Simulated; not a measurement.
## Bands of Hf

```yaml
crystal:
  lattice:
    - [-1.80500, 1.80500, 1.80500]
    - [1.80500, -1.80500, 1.80500]
    - [1.80500, 1.80500, -1.80500]
  atoms:
    - { symbol: Hf, position: [0.00000, 0.00000, 0.00000] }
```

The geometry is COD entry 1522789, unchecked; take it as a test cell.

No spin–orbit coupling, which matters for the heavy atoms here.

Theory: DFT, r2SCAN, all-electron LAPW, scalar-relativistic.

Settings: a Γ-centred 16×16×16 k mesh, Fermi–Dirac smearing of 0.08 eV, basis error target 1 meV/atom, no spin polarisation.

Points in fractions of the reciprocal vectors of this cell: Γ (0, 0, 0), H (0.5, -0.5, 0.5), N (0, 0, 0.5), P (0.25, 0.25, 0.25). The path runs Γ–H–N–Γ–P–H–P–N. Energies are in eV from the Fermi level; (×n) counts levels within 4 meV of each other, which need not be degenerate by symmetry.

Task: List the levels at Γ between -5 and 3 eV.

Result: 1.69 (×3).

Task: List the levels at N between -5 and 3 eV.

Result: -3.33, -0.33, 0.71.

Task: List the levels at P between -5 and 3 eV.

Result: -0.71 (×3).

Task: What is the band gap?

Result: none: bands cross the Fermi level, a metal.

The run behind this took 18 s of wall time on one thread of Arm Neoverse V2, with a peak memory of 0.38 GiB. Command: `dft run input.yaml --threads 1 --pin off --max-ram 2048MiB --backend cpu --events-out ev --progress --plain --runs-dir out`. The host was shared, and the program was a development build.
